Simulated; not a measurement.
# IF7: ¹²⁷I NMR of the central transition

Cell: a Materials Project structure (computed, not necessarily an observed phase), atoms as given.

Space group Aea2 (No. 41); a = 8.9071, b = 8.5662, c = 6.0269 Å.

| site | Wyckoff | site symmetry | x | y | z |
| --- | --- | --- | --- | --- | --- |
| I | 4a | ..2 | 0.0000 | 0.0000 | 0.6332 |
| F3 | 8b | 1 | 0.8912 | 0.1756 | 0.7249 |
| F4 | 8b | 1 | 0.4040 | 0.9175 | 0.8822 |
| F6 | 8b | 1 | 0.3374 | 0.1281 | 0.1404 |
| F11 | 4a | ..2 | 0.0000 | 0.0000 | 0.9435 |

One atom of each set is listed; the run and its k-mesh use a cell of 16 atoms with edges of 8.91, 5.24, 5.24 Å.

Level of theory: DFT, r2SCAN, plane waves and PAW, scalar-relativistic, 500 eV cutoff, Γ-centred 3×4×4 k-points, Fermi–Dirac smearing 0.02 eV.

¹²⁷I has I = 5/2 and Q = -688.2 mb (Pyykkö 2018); at 35.2 T its Larmor frequency is ν₀ = 301.9 MHz (from the bare nuclear moment; shielding lowers the observed one by a per cent or two). Only the quadrupole interaction is simulated: positions count from each site's isotropic chemical shift, and shift anisotropy, dipolar and J coupling are left out.

Simulated pattern of one I site (static powder, Gaussian broadening 70 kHz):

| offset (kHz) | height |
| --- | --- |
| -813.3 | 1 |
| -771.7 | 12 |
| -730.2 | 43 |
| -688.7 | 68 |
| -647.1 | 83 |
| -605.6 | 100 |
| -564.1 | 98 |
| -522.5 | 79 |
| -481.0 | 66 |
| -439.5 | 60 |
| -397.9 | 55 |
| -356.4 | 52 |
| -314.8 | 50 |
| -273.3 | 48 |
| -231.8 | 47 |
| -190.2 | 46 |
| -148.7 | 45 |
| -107.2 | 45 |
| -65.6 | 45 |
| -24.1 | 43 |
| 17.4 | 39 |
| 59.0 | 37 |
| 100.5 | 38 |
| 142.1 | 41 |
| 183.6 | 44 |
| 225.1 | 50 |
| 266.7 | 61 |
| 308.2 | 81 |
| 349.7 | 91 |
| 391.3 | 55 |
| 432.8 | 13 |
| 474.4 | 1 |

**Question.** Which |C_Q| and η does the pattern imply?

**Answer.** The pattern spans 1146 kHz before broadening and its centre of gravity is at -200 kHz, which fixes P_Q; the places of the horns and steps fix η. That gives P_Q = 100 MHz, |C_Q| = 100 MHz and η = 0.12. The sign of C_Q can't be read from the pattern.

Without spin–orbit coupling the gradients at and beside I can be off by some per cent, at some sites by more. With these PAW files V_zz is typically within 2 to 3 % of all-electron values, but misses above 10 % occur on I.

Time and hardware: the run behind this (16 atoms in its input) took 94 s of wall time on one thread of Arm Neoverse V1. Launch command: `dft run input.yaml --threads 1 --pin off --max-ram 2560MiB --backend cpu --events-out ev --progress --plain --runs-dir out`. The host was shared with other jobs. The program was a development build.
